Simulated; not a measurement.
**Ideal shear of a crystal plane in BAs**

The calculation used DFT r2SCAN, scalar-relativistic, plane waves, PAW. Cutoff 500 eV, Γ-centred 9×9×4 k-points, Gaussian smearing of 0.05 eV. No spin polarisation. Energies are free energies at this smearing, counted from the undisturbed cell; pressure is positive in compression.

The undisturbed cell (as given, not relaxed at this level; it stands at 0.6 GPa):

```
B As
1.0
     2.38850   -2.38850    0.00000
     2.38850    0.00000   -2.38850
     4.77700    4.77700    4.77700
B As
3 3
Cartesian
  3.7820 -0.9950 -0.9950
  3.7820 3.7820 3.7820
  3.7820 1.3935 1.3935
  7.3647 2.5877 2.5877
  2.5877 2.5877 2.5877
  2.5877 0.1992 0.1992
```

The cut lies on the cell's a–b face, a (1 -1 1) plane (indices in the standard cell, whose axes needn't be the Cartesian ones shown) of area 9.88 Å², between layers 2.07 Å apart. Vector c is tilted by f times 1·a + 0·b (length 3.378 Å) with the atoms' Cartesian places fixed: one unrelaxed fault a cell. The traction is dγ/du, the slope of γ against the slip u in Å. Some rows repeat others by symmetry and weren't run.

| f | γ (mJ/m²) | traction (GPa) |
| --- | --- | --- |
| 0.0000 | 0 | 0.0 |
| 0.1000 | 223 | 13.2 |
| 0.2000 | 887 | 25.7 |
| 0.3000 | 1882 | 31.7 |
| 0.4000 | 2878 | 24.0 |
| 0.5000 | 3332 | 0.1 |
| 0.6000 | 2878 | -24.0 |
| 0.7000 | 1882 | -31.7 |
| 0.8000 | 887 | -25.7 |
| 0.9000 | 223 | -13.2 |

Question: Read off the first barrier and the stress needed to climb it, and compare with Frenkel's sinusoid.

Answer: The first sampled maximum lies at f = 0.500, a slip of 1.69 Å, with γ ≈ 3332 mJ/m², which stands in for the unstable fault energy γ_us, and the steepest sampled slope before it is 31.7 GPa. A sinusoid γ = γ_us sin²(πu/λ) with its maximum there has λ = 3.38 Å and a largest slope πγ_us/λ = 31.0 GPa (1 mJ/m² per Å = 0.01 GPa). The stand-in is too high: the stress and forces give a traction of 9.9 GPa across the line at this point, so it is no saddle, and slip that bends off the line crosses lower.

Question: Is there a metastable fault on this line?

Answer: Apart from points where γ returns to about zero, no local minimum shows among the samples, so at this sampling the line offers no fault for a dislocation to split on; a fault can still lie off the line.

The cut is rigid; relaxing the faces lowers these energies and usually the stresses.

The gap closes along the scan, which can put kinks into the curve.